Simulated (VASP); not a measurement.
Here is a VASP 6.6.1 calculation.

INCAR

```
SYSTEM = In2Au
ALGO     = Normal         ! electronic algorithm
EDIFF    = 1E-7           ! SCF threshold, eV
EDIFFG   = -0.005         ! ionic threshold
ENCUT    = 600            ! plane-wave cutoff, eV
GGA      = CA             ! functional
IBRION   = 2              ! ionic algorithm
ISIF     = 3              ! what is computed and relaxed
ISMEAR   = 1              ! smearing method
LASPH    = .True.         ! aspherical terms in the spheres
LCHARG   = .False.        ! write CHGCAR
LREAL    = .False.        ! projectors in reciprocal space
LWAVE    = .False.        ! write WAVECAR
NELM     = 80             ! most SCF steps
NSW      = 90             ! ionic steps
PREC     = Accurate       ! precision mode
SIGMA    = 0.1            ! smearing width, eV
```

Contents of KPOINTS:

```
k-points
0
Gamma
  10 10 10
  0 0 0
```

File POSCAR:

```
In2Au                                   
1.0
    0.0000000000      3.2329974998      3.2329974998
    3.2329974998     -0.0000000000      3.2329974998
    3.2329974998      3.2329974998     -0.0000000000
  In              Au            
     2     1
Direct
     0.2500000000000000    0.2500000000000000    0.2500000000000000
     0.7500000000000000    0.7500000000000000    0.7500000000000000
     0.0000000000000000    0.0000000000000000    0.0000000000000000
```

Potentials or basis: VASP PAW LDA potentials, release 64 (In_d, Au).

The run is started by

```bash
$ cat potpaw_LDA.64/In_d/POTCAR potpaw_LDA.64/Au/POTCAR > POTCAR
$ mpirun -np 1 vasp_std > vasp.out
```

(1) What does it give for the band gap on the k mesh?

Results:

(1) none (metal or under the smearing width).

Caveat: the relaxation stopped at its first step, so nothing moved.

Timing: the LDA cell relaxation behind this (3 atoms in its input) took 61 s of wall time on one MPI rank of Intel Xeon 6975P-C (Granite Rapids). The host was shared, so the time is rough.
